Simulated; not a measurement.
In2Au:

```
Au In
1.0
     0.00000    3.25100    3.25100
     3.25100    0.00000    3.25100
     3.25100    3.25100    0.00000
Au In
1 2
Direct
  0.00000 0.00000 0.00000
  0.75000 0.75000 0.75000
  0.25000 0.25000 0.25000
```

* Program: an electronic-structure code
* Task: relaxation of cell and atoms
* Functional: PBE
* Dispersion: D4
* Potentials or basis: built-in PAW
* Cutoff: 420 eV (not typed: the program's choice for these potentials)
* k mesh: 7 × 7 × 7
* Occupations: fermi-dirac, width 0.05 eV
* Spin: no spin polarisation

At the start: volume 22.91 Å³/atom.

Q: Where does the relaxation end?

A: It ends after 5 steps and the volume is 24.00 Å³/atom (+4.8 %); space group Fm-3m (No. 225, to 0.05 Å).

Step by step:
| step | energy change (eV) | largest force (eV/Å) | volume (Å³) |
| --- | --- | --- | --- |
| 1 | 0.0000 | 0.0000 | 68.72 |
| 2 | -0.0197 | 0.0000 | 73.73 |
| 3 | -0.0277 | 0.0000 | 72.08 |
| 4 | -0.0278 | 0.0000 | 71.99 |
| 5 | -0.0289 | 0.0000 | 71.99 |

Final structure:
```cif
data_structure
_symmetry_space_group_name_H-M 'P 1'
_symmetry_Int_Tables_number 1
_cell_length_a 4.6694
_cell_length_b 4.6694
_cell_length_c 4.6694
_cell_angle_alpha 60.000
_cell_angle_beta 60.000
_cell_angle_gamma 60.000
_cell_volume 71.99
loop_
_atom_site_label
_atom_site_type_symbol
_atom_site_fract_x
_atom_site_fract_y
_atom_site_fract_z
_atom_site_occupancy
Au1 Au 0.00000 0.00000 0.00000 1
In1 In 0.75000 0.75000 0.75000 1
In2 In 0.25000 0.25000 0.25000 1
```

Caveat: the plane-wave basis is chosen anew once the cell has moved, so the energies of steps on either side of that aren't comparable; pairwise dispersion overbinds metals, which lowers pressure and volume.

Time and hardware: the PBE+D4 cell relaxation behind this (3 atoms in its input) took 6.1 s of wall time on 2 threads of Arm Neoverse V2, with a peak memory of 0.37 GiB. Launch command: `dft run input.yaml --threads 2 --pin off --max-ram 5632MiB --backend cpu --events-out ev --progress --plain --runs-dir out`. The host was shared, so the time is rough. The program was a development build.
